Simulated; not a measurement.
# Structures of TiGa₃: which is lowest?

Plane-wave DFT with scalar-relativistic PAW potentials, cutoff 500 eV, Γ-centred meshes chosen by cell and gap, Gaussian smearing with energies taken to zero width. Every cell was relaxed (cell and atoms) in a run of its own, within the symmetry of its start. Functional: r2SCAN.

Relaxed structures (starts from databases or built by putting these elements on another compound's sites):
A. Fm-3m, 4 atoms in the computed cell, a = 6.438 Å; sites (symmetry × multiplicity) Ti m-3m × 4, Ga -43m × 8 + m-3m × 4; start: built
B. I4/mmm, 4 atoms in the computed cell, a = 3.761 Å, c = 8.733 Å; sites (symmetry × multiplicity) Ti 4/mmm × 2, Ga -4m2 × 4 + 4/mmm × 2; start: database

Task: Rank them by energy. Could pressure change the order?

Result:
```tsv
structure	group	E − E(lowest) (meV/atom)	V (Å³/atom)	gap on mesh (eV)
B	I4/mmm	0.0	15.44	0.00
A	Fm-3m	550	16.68	0.00
```

B is lowest, 550 meV/atom under A. The lowest is also the densest of these, so pressure wouldn't bring one of the others in at first order. Other structures may lie lower than all of these, and vibrations aren't counted.

Run times: of two timed runs behind this (r2SCAN cell relaxation; inputs of 4 atoms), the shorter took 72 s of wall time and the longer 1.8 min, on 1 to 4 threads of Intel Xeon Platinum 8259CL (Skylake/Cascade Lake) or Intel Xeon Platinum 8488C (Sapphire Rapids). The hosts were shared with other jobs. The program was a development build.
